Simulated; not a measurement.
# KBrF4: a bulk modulus from differences

The cell was found by a structure search, and a cell as deposited in COD relaxes into it.

Theory: DFT PBE, scalar-relativistic, plane waves, PAW. Cutoff 420 eV, Γ-centred 6×6×6 mesh (12-atom cell), Gaussian smearing of 0.02 eV, no spin polarisation.

```cif
data_structure
_symmetry_space_group_name_H-M 'I4/mcm'
_symmetry_Int_Tables_number 140
_cell_length_a 6.3528
_cell_length_b 6.3528
_cell_length_c 11.3225
_cell_angle_alpha 90.000
_cell_angle_beta 90.000
_cell_angle_gamma 90.000
_cell_volume 456.95
loop_
_atom_site_label
_atom_site_type_symbol
_atom_site_symmetry_multiplicity
_atom_site_Wyckoff_symbol
_atom_site_fract_x
_atom_site_fract_y
_atom_site_fract_z
_atom_site_occupancy
K1 K 4 a 0.50000 0.50000 0.25000 1
Br1 Br 4 d 0.50000 0.00000 0.00000 1
F1 F 16 l 0.34762 0.84762 0.12101 1
```

The cell was set to several volumes, with shape and atoms relaxed at each where symmetry leaves them free. Pressure is positive in compression, and energies count from the lowest row.

```csv
row,V (Å³/atom),P (GPa),ΔE (meV/atom),gap on mesh (eV)
1,16.755,3.41,20.7,3.21
2,17.326,2.27,10.7,3.21
3,17.897,?,?,?
4,18.469,0.60,1.0,3.22
5,19.040,-0.01,0.0,3.22
6,19.611,-0.47,0.9,3.23
7,20.182,-0.85,3.3,3.23
8,20.944,-1.23,8.4,3.24
```

Question: Find B = −V·ΔP/ΔV from rows 4 and 6 and from rows 1 and 2, and from the two its slope B′ and its value B0 at zero pressure.

Answer: Rows 4 and 6 give −(18.469 + 19.611)/2 × (-0.47 − (0.60))/(19.611 − 18.469) = 17.8 GPa at a mean pressure of 0.07 GPa. Rows 1 and 2 give −(16.755 + 17.326)/2 × (2.27 − (3.41))/(17.326 − 16.755) = 34.0 GPa at a mean pressure of 2.84 GPa. So B′ = (34.0 − 17.8)/(2.84 − (0.07)) = 5.85 and B0 = 17.8 − 5.85 × (0.07) = 17.4 GPa. A third-order Birch–Murnaghan fit to all the energies gives B0 = 17.7 GPa and B′ = 6.4.

Question: Estimate the pressure and energy of row 3.

Answer: From row 5, V0 = 19.040 × (1 + (-0.01)/17.4) = 19.029 Å³/atom. Murnaghan's form P = (B0/B′)·[(V0/V)^B′ − 1] gives (17.4/5.85) × [(19.029/17.897)^5.85 − 1] = 1.28 GPa; the computed pressure is 1.35 GPa, so the estimate is off by -0.07 GPa. The work of compression from row 4, with the mean of the two pressures, gives ΔE = 1.0 + (1.28 + 0.60)/2 × (18.469 − 17.897)/160.2 × 1000 = 4.4 meV/atom (1 eV/Å³ = 160.2 GPa); the computed value is 4.4 meV/atom.

Question: Fit the gap against pressure through the other rows and estimate it at the computed pressure of row 3.

Answer: Over the 7 rows the mean pressure is 0.5314 GPa and the mean gap is 3.223 eV. The sums of products of deviations are S_xx = 17.62 and S_xy = -0.1052, so the slope is -0.1052/17.62 = -0.00597 (r = -0.92, rms misfit 0.00 eV). At 1.35 GPa the line gives 3.223 + (-0.00597) × (1.35 − 0.5314) = 3.22 eV. The computed value is 3.22 eV, so the line is off by 0.00 eV, no more than the largest miss among the fitted rows (0.01 eV). The rows follow a line poorly: the gap bends, or the lowest transition changes along the series.

Kohn–Sham gaps at this level usually fall short of measured ones. All volumes keep the k mesh of the relaxed cell. A later test with randomly moved atoms came back to the same energy, though modes that don't fit the test's cell weren't probed.

Wall-clock times with 12 atoms in the input, where recorded: PBE fixed-volume relaxation (7 runs), 86 to 96 s each; PBE cell relaxation (4 runs), 47 s to 2.4 min each. They ran on one thread of Arm Neoverse V1. Launch command: `dft run input.yaml --threads 1 --pin off --max-ram 2560MiB --backend cpu --events-out ev --progress --plain --runs-dir out`. The times give a sense of scale, and aren't a controlled comparison. The hosts were shared with other jobs. The program was a development build.
